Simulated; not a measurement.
MnRh (Pm-3m); volume scaled by 1.1.

```
Mn Rh
1.0
     3.14226    0.00000    0.00000
     0.00000    3.14226    0.00000
     0.00000    0.00000    3.14226
Mn Rh
1 1
Cartesian
  0.0000 0.0000 0.0000
  1.5711 1.5711 1.5711
```

The reference geometry is a structure as deposited in COD; nothing is relaxed.

Settings: PBE, 13×13×13 k mesh, Fermi–Dirac smearing of 0.05 eV. AE-PAW is all-electron PAW on datasets made for the crystal. Site moments are integrated in spheres about the atoms. Start moments (μB): Mn1 4.

Iteration by iteration:

```
iteration  Harris–Foulkes energy less the last (meV)  density residual (eV)  M (μB)  ∫|m| (μB)
        1                                    -19.805                4.5e-02  4.1817     4.2872
        2                                    -19.785                3.3e-01  4.1620     4.2597
        3                                    -27.036                3.4e-01  4.1634     4.2741
        4                                      6.474                5.7e-03  4.1736     4.2776
        5                                      0.905                2.4e-04  4.1795     4.2834
        6                                      0.524                2.5e-04  4.1800     4.2840
        7                                      0.007                5.7e-06  4.1813     4.2863
        8                                      0.006                1.7e-06  4.1813     4.2866
        9                                      0.006                2.1e-06  4.1813     4.2868
       10                                      0.006                7.0e-09  4.1814     4.2868
       11                                      0.000                1.9e-08  4.1813     4.2868
       12                                      0.000                5.1e-08  4.1813     4.2868
```

Site moments (μB): Mn1 3.65, Rh2 0.46. Cell moment 4.18 μB.

The magnetic state is the one that this cell and start allow. It needn't be the compound's measured order, which may need a larger cell or be absent.

Timing: the run behind this (2 atoms in its input) took 25 s of wall time on one thread of Intel Xeon Platinum 8488C (Sapphire Rapids), with a peak memory of 0.81 GiB. The command was `dft run input.yaml --threads 1 --pin off --max-ram 3072MiB --backend cpu --events-out ev --progress --plain --runs-dir out`. The host was shared, and the program was a development build.
